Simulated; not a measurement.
Crystal: MoS2.

```
CELL_PARAMETERS angstrom
3.16900 0.00000 0.00000
-1.58450 2.74443 0.00000
0.00000 0.00000 12.32400
ATOMIC_POSITIONS crystal
Mo 0.66667 0.33333 0.75000
Mo 0.33333 0.66667 0.25000
S 0.66667 0.33333 0.37700
S 0.33333 0.66667 0.87700
S 0.66667 0.33333 0.12300
S 0.33333 0.66667 0.62300
```

Base run:

```yaml
Program: an electronic-structure code
Functional: r2SCAN
Potentials_or_basis: all-electron LAPW, scalar-relativistic
Cutoff: 241 eV
Density_cutoff: 963 eV
Basis_error_allowed: 0.002 eV/atom
k_mesh: 10 × 10 × 3
Occupations: fermi-dirac, width 0.05 eV
Spin: no spin polarisation
```

Its results: band gap on the k mesh 1.03 eV, indirect (least direct gap 1.98 eV); pressure 0.8 GPa; largest force 0.243 eV/Å.

Task: After a change of settings the same cell gave: band gap on the k mesh 0.88 eV, indirect (least direct gap 1.87 eV); pressure -2.9 GPa; largest force 0.312 eV/Å. Which change was it?
A. functional from r2SCAN to PBE
B. functional from r2SCAN to PBEsol
C. functional from r2SCAN to LDA

Result: B.

r2SCAN gives the wider gap, since meta-GGAs in the generalised Kohn-Sham scheme recover part of the derivative discontinuity.

Caveats: this functional lacks dispersion, which binds the layers, so the pressure and a relaxed spacing across them are unreliable (some runs).

Not every run made on this cell is shown here.

Wall times with 6 atoms in the input: PBEsol single point, 15 s; PBE band structure, 18 s; PBEsol band structure, 22 s; LDA band structure, 22 s; r2SCAN band structure, 24 s. They ran on 4 threads of Intel Xeon Platinum 8259CL (Skylake/Cascade Lake). Each time covers all that its run computed. The hosts were shared, so the times are rough. The program was a development build.
